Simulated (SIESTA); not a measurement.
## Pa under changes of volume

One of the cells (25.441 Å³/atom); the others are scaled copies at fixed shape and fractional positions:

```xyz
1
Lattice="-1.9755 1.9755 1.6297 1.9755 -1.9755 1.6297 1.9755 1.9755 -1.6297" Properties=species:S:1:pos:R:3 pbc="T T T"
Pa    0.0000    0.0000    0.0000
```

```yaml
Program: SIESTA 5.4.2
Functional: PBE
Potentials_or_basis: PseudoDojo 0.4 standard NC with own actinide files (PBE files)
Basis: DZP (energy shift 0.002 Ry; radii capped at 9.5 bohr)
Grid_cutoff: 800 Ry
Energy_shift: 0.002 Ry
k_mesh: 11 × 11 × 11
Occupations: fermi-dirac, width 0.05 eV
Spin: no spin polarisation
```

| volume (Å³/atom) | energy over the lowest point (meV/atom) | pressure (GPa) |
| --- | --- | --- |
| 23.944 | 104.15 | 15.5 |
| 24.443 | 62.72 | 11.5 |
| 25.441 | ? | ? |
| 25.939 | 3.94 | 2.2 |
| 26.438 | 0.00 | 0.2 |

Question: What does the run at 25.441 Å³/atom give?

Answer: Energy over the lowest point 14.02 meV/atom; pressure 4.8 GPa.

Worked out: A Birch-Murnaghan fit of order 2 (a polynomial in V^(-2/3)) to the other rows has its minimum at 26.37 Å³/atom with B0 = V·E''(V) = 127 GPa at fixed shape and positions, which overstates the stiffness. It gives 14.04 meV/atom at 25.441 Å³/atom, against the run's 14.02, and -dE/dV = 4.9 GPa, against 4.8.

Energies are extrapolated to zero smearing.

Caveats: semicore shells carry a single zeta, which can move pressures by several GPa and volumes by a few percent; the basis of atomic orbitals isn't converged, which shifts pressures, moduli and gaps.

Cost: 5 timed runs behind this (PBE single point) needed 2.9 to 4.8 min of wall time each (median 3 min), on one thread of Intel Xeon Platinum 8488C (Sapphire Rapids). Launch command of the longest: `siesta Pa.fdf > Pa.out 2>&1`. The hosts were shared with other jobs, which can slow a run.
